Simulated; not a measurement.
**Rb3PbCl5 — coordination and ³⁷Cl quadrupole coupling**

Cell: a structure deposited in the COD, its atoms then relaxed with PBE in this cell.

Space group Pnma (No. 62); a = 8.6350, b = 15.7311, c = 8.3887 Å.

```
site  Wyckoff  site symmetry       x       y       z
 Rb1       8d              1  0.2617  0.4539  0.9663
 Rb9       4c            .m.  0.9208  0.2500  0.8600
  Pb       4c            .m.  0.0721  0.2500  0.3541
Cl17       8d              1  0.3890  0.6243  0.1281
Cl25       8d              1  0.9507  0.3865  0.1762
Cl33       4c            .m.  0.2746  0.2500  0.0243
```

One atom of each set is listed.

All values are calculated (DFT, PBE, plane waves and PAW, scalar-relativistic, 420 eV cutoff, Γ-centred 4×2×4 k-points, Fermi–Dirac smearing 0.02 eV), not measured.

Q(³⁷Cl) = -63.93 mb.

Problem. Order the Cl environments from the weakest to the strongest quadrupole coupling.
A. Cl17: 1 Pb at 3.05 Å, 5 Rb at 3.20–3.36 Å
B. Cl33: 1 Pb at 2.76 Å; also 2 Rb at 3.25 Å, 1 Pb at 3.27 Å
C. Cl25: 1 Pb at 2.82 Å; also 1 Rb at 3.33 Å

Solution. A (6.22 MHz, η = 0.25), C (9.97 MHz, η = 0.16), B (11.6 MHz, η = 0.47).

At Cl25 and Cl33 V_zz points along its bond to Pb (within 5°) in each case. At Cl17 V_zz points along its shortest bond, to Pb (within 1°). Like point charges on the first shell alone (each adding as 1/d³) would give the same order, so the shape of the shell goes a long way to explain it.

Without spin–orbit coupling the gradients at and beside Pb can be off by some per cent, at some sites by more.

Time and hardware: the run behind this (36 atoms in its input) took 6 min on 4 threads of Arm Neoverse V1. Launch command: `dft run input.yaml --threads 4 --pin off --max-ram 8192MiB --backend cpu --events-out ev --progress --plain --runs-dir out`. The host was shared, so the time is rough. The program was a development build.
